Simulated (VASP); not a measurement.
Write the native input for VASP 6.6.1 that does the following.

- Task: relaxation of the atoms
- Functional: PBEsol
- Dispersion: D3
- Potentials or basis: VASP PAW PBE potentials, release 64 (Cu, Al)
- Cutoff: 520 eV
- k mesh: 9 × 9 × 9
- Occupations: methfessel-paxton, width 0.2 eV
- Spin: no spin polarisation
- Atoms held fixed (from 0): [0]
- Further INCAR settings: ALGO = Fast; EDIFF = 1e-06; IBRION = 2; EDIFFG = -0.005; NSW = 60

The structure of AlCu lies in POSCAR:

```
AlCu
1.0
    2.9975090000      0.0000000000      0.0000000000
    0.0000000000      2.9975090000      0.0000000000
    0.0000000000      0.0000000000      2.9975090000
Cu Al
1 1
Selective dynamics
Direct
    0.5291190000      0.5020190000      0.5066720000  F F F
   -0.0150340000     -0.0124070000      0.0200430000  T T T
```

The cell comes from a database or a generator and needn't be the stable form of this composition.

The cell isn't the ideal one: atoms moved at random, drawn with an rms of 0.1 Å.

One way to write it, as run:

INCAR

```
SYSTEM = AlCu
  PREC = Accurate
  ENCUT = 520
  EDIFF = 1E-6
  ISMEAR = 1
  SIGMA = 0.2
  LREAL = .FALSE.
  LASPH = .TRUE.
  NELM = 100
  ALGO = Fast
  ISIF = 2
  LWAVE = .FALSE.
  LCHARG = .FALSE.
  GGA = PS
  IVDW = 11
  IBRION = 2
  NSW = 60
  EDIFFG = -0.005
```

KPOINTS

```
regular mesh
0
G
  9 9 9
  0 0 0
```

Potentials or basis: VASP PAW PBE potentials, release 64 (Cu, Al).

Run with:

```bash
$ cat potpaw_PBE.64/Cu/POTCAR potpaw_PBE.64/Al/POTCAR > POTCAR
$ mpirun -np 1 vasp_std > vasp.out
```

It gave:

* Energy gained by relaxing: 19.4 meV/atom
* Ionic steps: 8
* Pressure after relaxing: -8.0 GPa
* Band gap on the k mesh: none (metal or under the smearing width)
* Dispersion energy per atom: -0.266 eV

Caveat: the PAW data sets were made with another functional, which shifts forces and pressure a little; pairwise dispersion overbinds metals, which lowers pressure and volume.

Wall time 2.7 min on 1 thread of Intel(R) Xeon(R) Platinum 8375C CPU @ 2.90GHz (Ice Lake), with other jobs on the host, peak memory 0.26 GiB.
